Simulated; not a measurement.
LiAu under strains and displacements

These are results of DFT PBEsol, scalar-relativistic, plane waves, PAW, not measurements.

Plane waves to 420 eV, a k mesh through Γ of 14×14×14 on the computed 2-atom cell and Gaussian smearing (0.10 eV); no spin polarisation.

Reference cell:

```xyz
2
Lattice="3.0839 0.0000 0.0000 0.0000 3.0839 0.0000 0.0000 0.0000 3.0839" Properties=species:S:1:pos:R:3 pbc="T T T"
Li    0.0000    0.0000    0.0000
Au    1.5420    1.5420    1.5420
```

Each variant moves atoms of this cell by the vectors given, if any (Å), and then applies a symmetric strain (tensor components, Cartesian axes). The reference cell isn't relaxed at this level. Energies are per atom at zero smearing, counted from the lowest variant. Pressure is positive in compression.

1. strain (xx yy zz yz xz xy, %) -2.67 -2.67 -2.67 0.00 0.00 0.00
2. strain (xx yy zz yz xz xy, %) -1.28 -1.28 -1.28 0.00 0.00 0.00
3. strain (xx yy zz yz xz xy, %) -2.01 -2.01 -2.01 0.00 0.00 0.00

```json
{"variant": "1", "ΔE (meV/atom)": "9.0", "P (GPa)": "4.31", "space group": "Pm-3m"}
{"variant": "2", "ΔE (meV/atom)": "0.0", "P (GPa)": "0.82", "space group": "Pm-3m"}
{"variant": "3", "ΔE (meV/atom)": "3.1", "P (GPa)": "2.54", "space group": "Pm-3m"}
```

Spin–orbit coupling is left out, which can shift energies with elements as heavy as these.

Time and hardware: 3 timed runs behind this (PBEsol single point; inputs of 2 atoms) took 3.8 to 5.9 s of wall time each, on one thread (processor not recorded). Launch command: `dft run input.yaml --threads 1 --pin off --max-ram 1331MiB --backend cpu --events-out ev --progress --plain --runs-dir out`. The program was a development build.
